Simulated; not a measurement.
## Band structure of GdMg3

```
CELL_PARAMETERS angstrom
0.00000 3.65500 3.65500
3.65500 0.00000 3.65500
3.65500 3.65500 0.00000
ATOMIC_POSITIONS crystal
Gd 0.00000 0.00000 0.00000
Mg 0.50000 0.50000 0.50000
Mg 0.25000 0.25000 0.25000
Mg 0.75000 0.75000 0.75000
```

Atoms are numbered in the order listed.

The cell is COD entry 1523327, as deposited and not checked against the literature; nothing was relaxed.

Where the f shell is localised, expect the real compound to differ from this run without U.

The magnetic state is the one reached from the start moments; no search over orders was made, so it needn't be the ground state.

No spin–orbit coupling, which matters for the heavy atoms here.

These are results of an electronic-structure code, DFT, PBE, all-electron LAPW, scalar-relativistic, not measurements.

Sampling and basis: a Γ-centred 8×8×8 k mesh, Fermi–Dirac smearing of 0.08 eV, basis error target 1 meV/atom, spin-polarised from start moments Gd1 7 μB, ending with a cell moment of 7.13 μB.

Points in fractions of the reciprocal vectors of this cell: Γ (0, 0, 0), X (0.5, 0, 0.5), U (0.625, 0.25, 0.625), K (0.375, 0.375, 0.75), L (0.5, 0.5, 0.5), W (0.5, 0.25, 0.75). The path joins them by straight lines in the order Γ–X–U–K–Γ–L–W–X; legs that retrace an earlier one aren't tabulated. Energies are in eV from the Fermi level.

Q: Metal or insulator at this level of theory?

A: No gap opens: metallic or semimetallic.

Q: Tabulate bands 24 to 29 of the spin-down channel, counted from the lowest band of the run, along the path.

A: 
```tsv
k (1/Å)	point	band 24	band 25	band 26	band 27	band 28	band 29
0.00	Γ	-0.43	-0.43	0.30	0.37	0.37	0.37
0.12		-0.46	-0.46	0.31	0.34	0.39	0.39
0.25		-0.52	-0.52	-0.07	0.41	0.42	0.42
0.37		-0.73	-0.56	-0.56	0.44	0.44	0.44
0.49		-1.39	-0.58	-0.58	0.44	0.46	0.46
0.61		-1.81	-0.58	-0.58	0.43	0.47	0.48
0.74		-1.95	-0.56	-0.56	0.43	0.48	0.49
0.86	X	-2.00	-0.55	-0.55	0.38	0.42	0.48
0.90		-2.02	-0.59	-0.55	0.41	0.42	0.48
0.95		-2.07	-0.68	-0.55	0.42	0.46	0.48
0.99		-2.17	-0.76	-0.56	0.42	0.47	0.48
1.03		-2.32	-0.80	-0.56	0.42	0.48	0.48
1.08		-2.49	-0.79	-0.57	0.41	0.48	0.48
1.12		-2.69	-0.74	-0.57	0.41	0.48	0.48
1.16	U	-2.86	-0.65	-0.57	0.40	0.48	0.48
1.24		-2.74	-0.96	-0.23	0.40	0.47	0.48
1.31		-2.55	-1.28	0.09	0.38	0.47	0.48
1.39		-2.38	-1.50	0.27	0.35	0.47	0.49
1.46		-2.38	-1.50	0.27	0.35	0.47	0.49
1.54		-2.55	-1.28	0.09	0.38	0.47	0.48
1.61		-2.74	-0.96	-0.23	0.40	0.47	0.48
1.69	K	-2.86	-0.65	-0.57	0.40	0.48	0.48
1.82		-2.71	-0.55	-0.24	0.38	0.47	0.48
1.95		-2.28	-0.46	0.19	0.32	0.45	0.48
2.08		-1.73	-0.29	0.18	0.33	0.43	0.48
2.21		-1.16	-0.04	-0.04	0.35	0.40	0.46
2.34		-0.70	-0.25	0.22	0.35	0.37	0.44
2.47		-0.48	-0.39	0.34	0.35	0.36	0.40
2.60	Γ	-0.43	-0.43	0.30	0.37	0.37	0.37
2.71		-0.42	-0.42	0.32	0.37	0.37	0.38
2.81		-0.40	-0.40	0.32	0.35	0.35	0.41
2.92		-0.41	-0.41	0.29	0.33	0.33	0.44
3.03		-0.48	-0.48	0.26	0.34	0.34	0.46
3.13		-0.57	-0.57	0.25	0.35	0.35	0.47
3.24		-0.64	-0.64	0.25	0.36	0.36	0.48
3.35	L	-0.67	-0.67	0.25	0.36	0.36	0.48
3.43		-0.82	-0.66	0.29	0.34	0.36	0.48
3.52		-1.15	-0.67	0.29	0.34	0.39	0.48
3.61		-1.54	-0.77	0.22	0.34	0.43	0.48
3.69		-1.92	-1.05	0.22	0.34	0.46	0.49
3.78		-2.27	-1.43	0.28	0.34	0.47	0.49
3.87		-2.57	-1.82	0.33	0.34	0.48	0.49
3.95	W	-2.73	-2.02	0.34	0.34	0.48	0.49
4.02		-2.62	-1.96	0.27	0.37	0.48	0.49
4.08		-2.50	-1.78	0.16	0.40	0.48	0.49
4.14		-2.37	-1.53	-0.01	0.41	0.48	0.48
4.20		-2.24	-1.25	-0.20	0.42	0.48	0.48
4.26		-2.12	-0.95	-0.37	0.42	0.47	0.48
4.32		-2.03	-0.68	-0.50	0.42	0.44	0.48
4.38	X	-2.00	-0.55	-0.55	0.38	0.42	0.48
```

Run time: the run behind this (4 atoms in its input) needed 1.7 min (wall time) on one thread of Intel Xeon Platinum 8375C (Ice Lake), with a peak memory of 0.55 GiB. The command was `dft run input.yaml --threads 1 --pin off --max-ram 6144MiB --backend cpu --events-out ev --progress --plain --runs-dir out`. The host was shared, and the program was a development build.
